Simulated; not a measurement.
Why doesn't this Ni calculation finish?

The cell (1 atom) is Ni as an experimental structure (space group Fm-3m). Source: COD entry 9012964; it may be a high-temperature, high-pressure or metastable form.

Method: DFT, r2SCAN, PAW, plane waves, scalar-relativistic in a development build ahead of 0.2.0.

```yaml
crystal:
  lattice:
    - [0.0, 1.7585, 1.7585]
    - [1.7585, 0.0, 1.7585]
    - [1.7585, 1.7585, 0.0]
  atoms:
    - { symbol: Ni, position: [0.0, 0.0, 0.0], spin: 2.0 }
magnetization:
  spin_polarized: true
hamiltonian:
  xc: r2scan
  pseudopotentials: { kind: paw }
basis:
  ecutwfc: 500
kpoints:
  mp_grid: { grid: [14, 14, 14] }
scf:
  occupations: { method: fermi_dirac, width: 0.1 }
  lower_state_search: "off"
  algorithm: density_mixing
  max_iter: 50
  mixing: { algorithm: anderson, ndim: 1, beta: 0.7, preconditioner: kerker }
output:
  forces: true
  stress: true
```

The starting density is a sum of atomic densities.

r2SCAN tends to overstate moments and magnetic energies in itinerant metals. With one magnetic atom in the cell its copies can only be parallel; orders in a larger cell may lie lower. Only one magnetic start was run, with no search, so the state need not be the lowest.

Launched as:
```sh
dft run input.yaml --threads 2 --pin off --max-ram 5120MiB --backend cpu --events-out ev --progress --plain --runs-dir out
```

It took 20 s on 2 threads of Arm Neoverse V1, on a shared host, peak memory 0.27 GiB.

```
SCF iter   1: F=-5845.201642 eV  HF=-5844.889051 eV  |F-HF|=3.13e-1  |Δ(HF+E_count)|=         —  Δρ=1.10e-1 (↑9.17e-2 ↓1.10e-1)  dr2=2.27e-2  dr2_τ=1.71e-2  dr2_m=1.01e0  M=1.038 μB ∫|m|=1.176 μB  β_m=1.45  ethr=1.28e-4  ⟨swp⟩=1.1  Hψ=21554  notcnv=0
Mixer restart at iter 1: flushing history
spin-set hold released at iteration 1 (the charge has settled, or the pull on large starting moments outlasts its swing): the magnetisation degrees of freedom join the quasi-Newton model from the next iteration; the mixer history was flushed
SCF iter   2: F=-5845.255359 eV  HF=-5844.716545 eV  |F-HF|=5.39e-1  |Δ(HF+E_count)|=   1.73e-1  Δρ=3.44e-2 (↑3.44e-2 ↓1.49e-2)  dr2=4.07e-2  dr2_τ=5.44e-4  dr2_m=5.09e-2  M=0.800 μB ∫|m|=1.101 μB  β_m=2.12  ethr=1.26e-4  ⟨swp⟩=2.9  Hψ=7237  notcnv=0  defer=1
SCF iter   3: F=-5845.295690 eV  HF=-5845.270651 eV  |F-HF|=2.50e-2  |Δ(HF+E_count)|=   5.54e-1  Δρ=3.61e-2 (↑3.53e-2 ↓3.61e-2)  dr2=1.81e-3  dr2_τ=5.22e-4  dr2_m=1.25e-1  M=0.792 μB ∫|m|=1.012 μB  β_m=2.80  ethr=1.26e-4  ⟨swp⟩=2.1  Hψ=7066  notcnv=0
SCF iter   4: F=-5845.284826 eV  HF=-5844.802804 eV  |F-HF|=4.82e-1  |Δ(HF+E_count)|=   4.68e-1  Δρ=6.19e-2 (↑6.19e-2 ↓5.02e-2)  dr2=1.11e-2  dr2_τ=2.20e-3  dr2_m=3.12e-1  M=0.757 μB ∫|m|=0.957 μB  β_m=0.70  ethr=1.01e-5  ⟨swp⟩=3.0  Hψ=7989  notcnv=0  defer=47
SCF iter   5: F=-5845.295897 eV  HF=-5845.252353 eV  |F-HF|=4.35e-2  |Δ(HF+E_count)|=   4.50e-1  Δρ=2.14e-2 (↑1.15e-2 ↓2.14e-2)  dr2=5.90e-3  dr2_τ=4.27e-4  dr2_m=2.60e-2  M=0.762 μB ∫|m|=0.950 μB  β_m=2.80  ethr=1.01e-5  ⟨swp⟩=3.0  Hψ=7078  notcnv=0  defer=53
[... 38 iterations left out ...]
SCF iter  44: F=-5757.004825 eV  HF=-5874.469899 eV  |F-HF|=1.17e2  |Δ(HF+E_count)|=    3.23e0  Δρ=6.66e-1 (↑6.65e-1 ↓6.66e-1)  dr2=9.19e1  dr2_τ=4.61e-1  dr2_m=4.46e-5  M=0.000 μB ∫|m|=0.000 μB  β_m=0.70  ethr=1.01e-5  ⟨swp⟩=6.2  Hψ=17785  notcnv=0  defer=5
SCF iter  45: F=-5760.631039 eV  HF=-5877.717675 eV  |F-HF|=1.17e2  |Δ(HF+E_count)|=    3.25e0  Δρ=6.65e-1 (↑6.65e-1 ↓6.65e-1)  dr2=9.19e1  dr2_τ=5.16e-1  dr2_m=6.60e-7  M=0.001 μB ∫|m|=0.001 μB  β_m=2.80  ethr=1.01e-5  ⟨swp⟩=8.0  Hψ=19609  notcnv=3  defer=186
SCF iter  46: F=-5756.984333 eV  HF=-5874.486325 eV  |F-HF|=1.18e2  |Δ(HF+E_count)|=    3.23e0  Δρ=6.65e-1 (↑6.65e-1 ↓6.65e-1)  dr2=9.19e1  dr2_τ=4.61e-1  dr2_m=1.30e-7  M=0.000 μB ∫|m|=0.000 μB  β_m=0.70  ethr=1.01e-5  ⟨swp⟩=6.2  Hψ=17673  notcnv=1  defer=5
SCF iter  47: F=-5760.633563 eV  HF=-5877.717882 eV  |F-HF|=1.17e2  |Δ(HF+E_count)|=    3.23e0  Δρ=6.65e-1 (↑6.65e-1 ↓6.65e-1)  dr2=9.19e1  dr2_τ=5.16e-1  dr2_m=2.56e-7  M=0.000 μB ∫|m|=0.000 μB  β_m=0.70  ethr=1.01e-5  ⟨swp⟩=7.8  Hψ=19472  notcnv=2  defer=187
SCF iter  48: F=-5756.977951 eV  HF=-5874.487265 eV  |F-HF|=1.18e2  |Δ(HF+E_count)|=    3.23e0  Δρ=6.65e-1 (↑6.65e-1 ↓6.65e-1)  dr2=9.19e1  dr2_τ=4.61e-1  dr2_m=1.64e-7  M=0.000 μB ∫|m|=0.000 μB  β_m=0.70  ethr=1.01e-5  ⟨swp⟩=5.2  Hψ=36215  notcnv=0
SCF iter  49: F=-5760.635376 eV  HF=-5877.720998 eV  |F-HF|=1.17e2  |Δ(HF+E_count)|=    3.23e0  Δρ=6.65e-1 (↑6.65e-1 ↓6.65e-1)  dr2=9.19e1  dr2_τ=5.16e-1  dr2_m=2.63e-9  M=0.000 μB ∫|m|=0.000 μB  β_m=2.11  ethr=1.01e-5  ⟨swp⟩=9.4  Hψ=41821  notcnv=0
SCF iter  50: F=-5756.983532 eV  HF=-5874.485694 eV  |F-HF|=1.18e2  |Δ(HF+E_count)|=    3.24e0  Δρ=6.65e-1 (↑6.65e-1 ↓6.65e-1)  dr2=9.19e1  dr2_τ=4.61e-1  dr2_m=5.60e-8  M=0.000 μB ∫|m|=0.000 μB  β_m=0.70  ethr=1.01e-5  ⟨swp⟩=1.9  Hψ=21879  notcnv=0
did not converge after 50 iterations: dr2 = 9.19e1 (threshold 1.00e-7), under the density mixer `anderson` [...]
```

**Question.** What is the cause, and what cures it?

**Answer.** The run falls into a cycle of 2 steps and the residual stays around 9e+01 eV: the energy estimate swings by 3.2 eV, as each step overshoots and the next one undoes it. The setting at fault is “linear mixing, β 0.7, Kerker”: with the default settings (Broyden mixing, preconditioner none) the same cell converges in 14 iterations, spin-polarised, site moments Ni1 0.82 μB, total 0.75 μB per cell, no gap on the k-mesh. Simple mixing is stable only while β stays under 2 divided by the largest eigenvalue of the (preconditioned) dielectric matrix; here it overshoots. Changes that cure it: a switch to direct minimisation allowed after 20 iterations, with a limit of 50 (25 iterations); mixing history raised to 8 (16 iterations). Makes the iteration stable but too slow for the limit: β lowered to 0.175 (not converged after 50 iterations). No help: preconditioner removed (cycles, last residual 5e+02 eV).
